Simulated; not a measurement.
# NiI2 (R-3m): which magnetic order lies lowest

An exercise on one series of results from a longer session: the logs are not shown, and one member is left open.

The COD entry's cell or inner coordinates are ideal or old and differ from later refinements, so a difference from it is no clean test against experiment.

Program: an electronic-structure code. Level of theory: DFT PBE, scalar-relativistic, plane waves, PAW. These are calculated values, not measurements.

The runs add the D3(BJ) dispersion term to the functional named.

## The system as given

The structure is trigonal, space group R-3m (No. 166). Conventional cell: a = 3.903 Å, b = 3.903 Å, c = 19.385 Å, α = 90.00°, β = 90.00°, γ = 120.00°. Ni (site symmetry -3m) has 6 I at 2.71 Å as nearest neighbours. I (site symmetry 3m) has 3 Ni at 2.71 Å as nearest neighbours.

Coordinates:

```
CELL_PARAMETERS angstrom
1.95166 1.12679 6.46150
-1.95166 1.12679 6.46150
0.00000 -2.25358 6.46150
ATOMIC_POSITIONS crystal
Ni 0.00000 0.00000 0.00000
I 0.25550 0.25550 0.25550
I 0.74450 0.74450 0.74450
```

An earlier run at PBE left this cell at 28.419 Å³/atom and 0.00 GPa (10×10×10 mesh).

Set-up of the first run:

File input.yaml:

```yaml
crystal:
  lattice:
    - [1.9516559394, -1.126789082, 12.9230050178]
    - [0.0, 2.253578164, 12.9230050178]
    - [-1.9516559394, -1.126789082, 12.9230050178]
  atoms:
    - { symbol: Ni, position: [0.0, 0.0, 0.0], spin: 2.0 }
    - { symbol: I, position: [0.1277524462, 0.1277524462, 0.1277524462] }
    - { symbol: I, position: [0.3722475538, 0.3722475538, 0.3722475538] }
    - { symbol: Ni, position: [0.5, 0.5, 0.5], spin: 2.0 }
    - { symbol: I, position: [0.6277524462, 0.6277524462, 0.6277524462] }
    - { symbol: I, position: [0.8722475538, 0.8722475538, 0.8722475538] }
basis:
  ecutwfc: 420
  ecutrho_ratio: 4
kpoints:
  mp_grid: { grid: [8, 8, 8] }
hamiltonian:
  xc: pbe
  dispersion: d3bj
scf:
  occupations: { method: gaussian, width: 0.05 }
  lower_state_search: "off"
output:
  forces: true
  stress: true
  eigenvalues: true
  populations: true
magnetization:
  spin_polarized: true
```

Run with:

```console
$ dft run input.yaml --threads 4 --pin off --max-ram 10240MiB --backend cpu --events-out ev --progress --plain --runs-dir out
```

Steps of the session up to this table: Ferromagnetic, larger cell; Antiferromagnetic, propagation vector (0, 0, 3/2); Antiferromagnetic, propagation vector (0, -1/2, 1/2); Antiferromagnetic, propagation vector (-1/2, 0, 1).

One table of the session follows, with a row left open; its other results are not shown here.

| order | above the lowest (meV/atom) | largest moment (μB) | pressure (GPa) | gap on the mesh (eV) |
| --- | --- | --- | --- | --- |
| ferromagnetic | ? | ? | ? | ? |
| antiferromagnetic, propagation vector (0, 0, 3/2) | 0.0 | 1.22 | -0.3 | 0.27 |
| antiferromagnetic, propagation vector (0, -1/2, 1/2) | 10.9 | 1.21 | -0.3 | 0.18 |
| antiferromagnetic, propagation vector (-1/2, 0, 1) | 18.9 | 1.23 | -0.1 | 0.06 |

Estimate the missing values for ferromagnetic.

**Answer.** above the lowest (meV/atom): 10.8; largest moment (μB): 1.25; pressure (GPa): 0.0; gap on the mesh (eV): 0.09. In the column «above the lowest (meV/atom)» it lies between antiferromagnetic, propagation vector (0, 0, 3/2) (0.0) and antiferromagnetic, propagation vector (0, -1/2, 1/2) (10.9).

The first row is the run of the earlier session that started with parallel moments (-6955.6446 eV/atom).

To keep in mind: Only these orders were tried, at zero temperature; the one found in experiment may not be among them.

Wall time of the runs, where recorded: PBE+D3(BJ) single point (6 runs, 6 atoms), 26 to 58 s each; PBE+D3(BJ) cell relaxation (2 runs, 3 to 6 atoms), 97 s to 5.6 min each. They ran on 4 threads of Intel Xeon Platinum 8375C (Ice Lake). Each time covers all that its run computed. The hosts were shared with other jobs. The program was a development build.
